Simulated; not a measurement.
# C on a P site in GaP

All numbers below come from DFT PBE, scalar-relativistic, plane waves, PAW. Settings: 420 eV cutoff, 2×2×2 k-mesh, Gaussian smearing of 0.01 eV, collinear spin in charge 0 alone.

Host crystal, relaxed:

```
Ga P
1.0
     0.00000    2.75256    2.75256
     2.75256    0.00000    2.75256
     2.75256    2.75256    0.00000
Ga P
1 1
Cartesian
  0.0000 0.0000 0.0000
  4.1288 4.1288 4.1288
```

Supercell of 54 atoms, rows in host cell vectors: 0 3 0; 0 0 3; 3 0 0. Atoms relax at the host's cell from a start displaced at random by 0.06 Å near the defect, so other minima may exist. The cell is small, so energies carry finite-size errors of tenths of an eV. The host's Kohn–Sham gap is 1.58 eV. Atoms are taken from and returned to the elements' standard states. Charged cells are corrected for image charges with the computed static dielectric tensor (mean 12.9) and aligned with the host's potential at far atoms (alignment terms reach 0.08 eV). No band-filling term is added, and the Fermi level counts from the host's valence band top.

Starting moments were lost in some runs.

Defect: C on a P site set at (0.750, 0.750, 0.750) of the host cell. Before relaxation its nearest neighbours are 4 Ga at 2.38 Å.

| charge | E_f at the valence band top (eV) | over the neutral state (eV) | moment (μB) | largest move (Å) | atoms near the site |
| --- | --- | --- | --- | --- | --- |
| 0 | 2.99 | 0.00 | 0.09 | 0.32 | 3 Ga at 2.06 Å, 1 Ga at 2.07 Å |
| -1 | 3.08 | 0.09 | 0.00 | 0.32 | 4 Ga at 2.07 Å |

Among the charges computed the stable one is 0 at the valence band top, changing to -1 at 0.09 eV. In charge 0 the cell has partly filled bands: a level of the defect may be part filled, the carrier may sit in the host's bands, or levels may cross between the k points, so transitions that involve it are doubtful. Fractional moments come from partly filled bands of the small cell.

Cost: 3 runs of about 2.8 core-hours in all, on Intel Xeon Processor @ 2.50GHz (Skylake/Cascade Lake) (shared hosts).